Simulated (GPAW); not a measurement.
Runs of GPAW 26.7.0 on Ru. The structure is hexagonal, space group P6_3/mmc (No. 194). The conventional cell has a = 2.706 Å, b = 2.706 Å, c = 4.282 Å, α = 90.00°, β = 90.00°, γ = 120.00°. Around Ru (site symmetry -6m2) lie 12 Ru at 2.65 to 2.71 Å. 

```csv
task,level,potentials or basis,cell,k mesh,optimizer,fmax,max steps,convergence,ranks,gap on the mesh (eV),pressure (GPa),relaxed volume (Å³/atom)
relaxation of cell and atoms,PBEsol,"PAW data sets generated in the run's folder for this functional, pw",relaxed,8 × 8 × 5,BFGS,0.02 eV/Å,60,density=1e-05 forces=0.0001,-,none,0.1,(b)
relaxation of cell and atoms,PBEsol+D3,"PAW data sets generated in the run's folder for this functional, pw",relaxed,8 × 8 × 5,BFGS,0.02 eV/Å,60,density=1e-05 forces=0.0001,-,none,0.0,13.01
relaxation of cell and atoms,PBEsol+D4,"PAW data sets generated in the run's folder for this functional, pw",relaxed,8 × 8 × 5,BFGS,0.02 eV/Å,60,density=1e-05 forces=0.0001,-,none,0.0,13.14
relaxation of cell and atoms,PBEsol+D3(BJ),"PAW data sets generated in the run's folder for this functional, pw",relaxed,8 × 8 × 5,BFGS,0.02 eV/Å,60,density=1e-05 forces=0.0001,-,none,0.0,(a)
relaxation of cell and atoms,PBEsol+D3(BJ)+ATM,"PAW data sets generated in the run's folder for this functional, pw",relaxed,8 × 8 × 5,BFGS,0.02 eV/Å,60,density=1e-05 forces=0.0001,-,none,0.0,13.06
```

Alike in all rows: no spin polarisation; cutoff (eV) 600; smearing fermi-dirac 0.05 eV.

Task: Estimate the missing entries.

Result: (a) 12.99; (b) 13.26.

Caveats: the real-space grid changes only in steps as the cell moves; pairwise dispersion overbinds metals, which lowers pressure and volume (some runs).

A k mesh can miss the band edges, and the runs leave out spin-orbit coupling on Ru.

A gap of «none» marks a metal or a gap under the smearing width.

Cost: 5 timed runs behind this (inputs of 2 atoms) took 28 to 35 s of wall time each (median 33 s), on one thread of Intel Xeon 6975P-C (Granite Rapids). Among them: PBEsol cell relaxation, 28 s; PBEsol+D3 cell relaxation, 31 s; PBEsol+D3(BJ) cell relaxation, 33 s; PBEsol+D4 cell relaxation, 35 s. The times give a sense of scale, and aren't a controlled comparison. The hosts were shared with other jobs.
